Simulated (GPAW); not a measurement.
Runs of GPAW 26.7.0 on CdSe. It takes space group F-43m (No. 216, cubic). The conventional cell has a = 6.141 Å, b = 6.141 Å, c = 6.141 Å, α = 90.00°, β = 90.00°, γ = 90.00°. Around Cd (site symmetry -43m) lie 4 Se at 2.66 Å. Around Se (site symmetry -43m) lie 4 Cd at 2.66 Å. Measurements of this composition are mostly on another form, of space group No. 186.

| task | level | potentials or basis | cell | k mesh | cutoff (eV) | smearing | eigensolver | optimizer | fmax | max steps | convergence | grid spacing | gap on the mesh (eV) | pressure (GPa) | relaxed volume (Å³/atom) |
| --- | --- | --- | --- | --- | --- | --- | --- | --- | --- | --- | --- | --- | --- | --- | --- |
| single point | PBE | GPAW PAW data sets (gpaw-data 1.2.1), pw | as given | 8 × 8 × 8 | 600 | gaussian 0.019 eV | - | - | - | - | - | - | 0.54 | 1.1 | - |
| single point | PBE | GPAW PAW data sets (gpaw-data 1.2.1), pw | as given | 8 × 8 × 8 | 600 | gaussian 0.028 eV | - | - | - | - | - | - | 0.54 | 1.1 | - |
| relaxation of cell and atoms | BLYP | PAW data sets generated in the run's folder for this functional, pw | relaxed | 8 × 8 × 8 | 600 | fermi-dirac 0.05 eV | davidson | LBFGS | 0.02 eV/Å | 100 | density=1e-05 forces=0.0001 | - | 0.29 | 0.0 | (a) |
| single point | PBE | GPAW PAW data sets (gpaw-data 1.2.1), pw | as given | 8 × 8 × 8 | 600 | gaussian 0.021 eV | - | - | - | - | - | - | 0.54 | 1.1 | - |
| relaxation of cell and atoms | PBE+D4 | GPAW PAW data sets (gpaw-data 1.2.1), pw | relaxed | 8 × 8 × 8 | 600 | fermi-dirac 0.05 eV | - | BFGS | 0.02 eV/Å | 100 | density=1e-05 forces=0.0001 | - | 0.58 | 0.0 | 28.42 |
| band structure | r2SCAN | GPAW PAW data sets (gpaw-data 1.2.1), pw | as given | 8 × 8 × 8 | 600 | fermi-dirac 0.05 eV | - | - | - | - | - | - | 1.01 | (b) | - |
| band structure | PBE | GPAW PAW data sets (gpaw-data 1.2.1), lcao:dzp | as given | 6 × 6 × 6 | - | fermi-dirac 0.05 eV | - | - | - | - | - | 0.16 Å | 0.57 | - | - |
| single point | PBE | GPAW PAW data sets (gpaw-data 1.2.1), pw | as given | 8 × 8 × 8 | 600 | gaussian 0.016 eV | - | - | - | - | - | - | 0.54 | 1.1 | - |

Alike in all rows: no spin polarisation.

Problem. Fill in the values left out.

Solution. (a) 31.40; (b) -0.3.

Caveats: the real-space grid changes only in steps as the cell moves (some runs); the PAW data sets were made with another functional, which shifts forces and pressure a little (some runs); the real-space grid adds noise to forces (some runs); the basis of atomic orbitals isn't converged, which shifts pressures, moduli and gaps (some runs).

A k mesh can miss the band edges, and the runs leave out spin-orbit coupling on Cd, Se.

Wall time of the runs with 2 atoms in the input: PBE single point (4 runs), 18 to 27 s each; PBE band structure, 64 s; PBE+D4 cell relaxation, 89 s; BLYP cell relaxation, 1.9 min; r2SCAN band structure, 2.3 min. They ran on one thread of Arm Neoverse V1 or Intel Xeon Platinum 8259CL (Skylake/Cascade Lake). The times give a sense of scale, and aren't a controlled comparison. The hosts were shared, so the times are rough.
